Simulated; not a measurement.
Input and command of a plane-wave DFT calculation:

```yaml
crystal:
  lattice:
    - [0.0, 3.3174249912, 3.3174249912]
    - [3.3174249912, 0.0, 3.3174249912]
    - [3.3174249912, 3.3174249912, 0.0]
  atoms:
    - { symbol: In, position: [-0.0226078962, 0.0226078962, -0.0226078962] }
    - { symbol: Sb, position: [0.7713189342, 0.7286810658, 0.7713189342] }
basis:
  ecutwfc: 420
kpoints:
  mp_grid: { grid: [16, 16, 16] }
hamiltonian:
  xc: pbe
scf:
  occupations: { method: gaussian, width: 0.15 }
output:
  forces: true
  stress: true
  eigenvalues: true
```

```bash
dft run input.yaml --threads 2 --pin off --max-ram 5120MiB --backend cpu --events-out ev --progress --plain --runs-dir out
```

Processor: Arm Neoverse V2, 2 threads, on a host shared with other jobs.

Estimate time, memory and problem size.

About 35 s on 2 threads of Arm Neoverse V2 (shared host), peak memory 1 GiB. It solves 18 bands at 621 k points (the mesh reduced by the symmetry that the task leaves, which can be less than the crystal's) with about 1411 plane waves, in 8 SCF iterations.
